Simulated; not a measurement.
**Polymorphs and borrowed structures of AlGaN₂**

AlGaN₂ was placed in 7 structures, taken from a database of computed structures, borrowed from other compounds or built from prototypes, and relaxed with PBEsol and then r2SCAN+rVV10 in a PAW code, symmetry kept. Energies are static, from a final single point; gaps are the least over its mesh and special points. Computed values for non-magnetic cells; some structures come from databases, others from prototypes and may be hypothetical.

```
                        start   ends in  volume (Å³/atom)  energy, r2SCAN+rVV10 (meV/atom)  gap, r2SCAN+rVV10 (eV)    shaken (PBEsol)
        AlCuO2 type (No. 166)      R-3m             11.40                              736                    0.49      falls 665 meV
        MgZrN2 type (No. 141)  I4_1/amd              8.78                              319                    2.78  returns (8 atoms)
 database cell P3m1 (4 atoms)      P3m1             10.84                                0                    3.39  returns (8 atoms)
       NaAlTe2 type (No. 140)    I4/mcm              9.49                             1294               unsettled     falls 1153 meV
        LiGaO2 type (No. 166)      R-3m              8.77                              316                    3.09  returns (8 atoms)
database cell P-4m2 (4 atoms)     P-4m2             10.84                                8                    3.37  returns (8 atoms)
        LiScO2 type (No. 141)  I4_1/amd              8.78                              319                    2.78  returns (8 atoms)
```
Energies count from the lowest cell; the last column tells what a randomly displaced small cell does when relaxed without symmetry, which tests only the distortions that fit it.

Of the symmetric cells the lowest is the one started from database cell P3m1 (4 atoms), which ends in P3m1 (No. 156), 8 meV an atom below the next (database cell P-4m2 (4 atoms)). With PBEsol some shaken cells land within 15 meV an atom of the lowest symmetric one. Other structures, not tried here, could lie lower.

The start from MgZrN2 type (No. 141) relaxes into the same structure as LiScO2 type (No. 141). The falls are PBEsol's, in meV an atom on the shaken cell's own mesh; a cell that falls isn't a minimum, and its place in the table may change once it distorts.

The cells in order of energy (the first three):
- database cell P3m1 (4 atoms): P3m1, 10.84 Å³ an atom. Around Al lie 4 N at 1.89–1.90 Å; around Ga lie 4 N at 1.93–1.96 Å; around N lie 3 Al at 1.90 Å and 1 Ga at 1.96 Å; around N lie 1 Al at 1.89 Å and 3 Ga at 1.93 Å.
- database cell P-4m2 (4 atoms): P-4m2, 10.84 Å³ an atom. Around Al lie 4 N at 1.89 Å; around Ga lie 4 N at 1.94 Å; around N lie 2 Al at 1.89 Å and 2 Ga at 1.94 Å.
- LiGaO2 type (No. 166): R-3m, 8.77 Å³ an atom. Al is surrounded by 6 N at 2.03 Å; Ga is surrounded by 6 N at 2.09 Å; N is surrounded by 3 Al at 2.03 Å and 3 Ga at 2.09 Å.

The lowest symmetric cell:
```
Al Ga N
1.0
     3.13832    0.00000    0.00000
    -1.56916    2.71787    0.00000
     0.00000    0.00000    5.08483
Al Ga N
1 1 2
Direct
  0.00000 0.00000 0.99936
  0.66667 0.33333 0.49727
  0.66667 0.33333 0.11222
  0.00000 0.00000 0.62755
```

Wall time of the runs with 4 to 8 atoms in the input: r2SCAN+rVV10 single point (7 runs), 6.4 to 33 s each; r2SCAN+rVV10 relaxation (7 runs), 16 s to 1.7 min each; PBEsol relaxation (14 runs), 5.8 s to 12 min each. They ran on 2 to 4 threads of various Arm Neoverse and Intel Xeon processors. Launch command of the longest: `dft run input.yaml --threads 2 --pin off --max-ram 2211MiB --backend cpu --events-out ev --progress --plain --runs-dir out`. This isn't a like-for-like benchmark. The hosts were shared with other jobs. The program was a development build.
